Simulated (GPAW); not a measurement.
Crystal: BeTe.

```
CELL_PARAMETERS angstrom
0.00000 2.77000 2.77000
2.77000 0.00000 2.77000
2.77000 2.77000 0.00000
ATOMIC_POSITIONS crystal
Te 0.75000 0.75000 0.75000
Be 0.00000 0.00000 0.00000
```

- Program: GPAW 26.7.0
- Task: relaxation of cell and atoms
- Functional: revPBE
- Potentials or basis: the program's PAW data sets (release 1.2.1) made for this functional
- Cutoff: 800 eV
- Basis: pw
- k mesh: 8 × 8 × 8
- Occupations: fermi-dirac, width 0.05 eV
- Spin: no spin polarisation

At the start: pressure 5.8 GPa; volume 21.25 Å³/atom.

Task: How do energy, volume and symmetry change on relaxing?

Result: Over 9 steps the energy falls by 33.6 meV/atom and the volume is 23.32 Å³/atom (+9.7 %); space group F-43m (No. 216, to 0.05 Å).

The path:
```csv
step,energy change (eV),largest force (eV/Å),pressure (GPa),volume (Å³)
1,0.0000,0.0000,5.80,42.51
2,-0.0165,0.0000,4.94,43.00
3,-0.0409,0.0000,3.44,43.93
4,-0.0608,0.0000,1.62,45.21
5,-0.0672,0.0000,-0.18,46.68
6,-0.0672,0.0000,-0.18,46.67
7,-0.0672,0.0000,-0.17,46.66
8,-0.0673,0.0000,-0.15,46.65
9,-0.0673,0.0000,-0.13,46.63
```

Final structure:
```xyz
2
Lattice="0.0000 2.8568 2.8568 2.8568 0.0000 2.8568 2.8568 2.8568 0.0000" Properties=species:S:1:pos:R:3 pbc="T T T"
Te    4.2852    4.2852    4.2852
Be    0.0000    0.0000    0.0000
```

Caveat: the real-space grid changes only in steps as the cell moves.

The revPBE cell relaxation behind this (2 atoms in its input) needed 3.7 min on one thread of AMD EPYC 7571. The host was shared, so the time is rough.
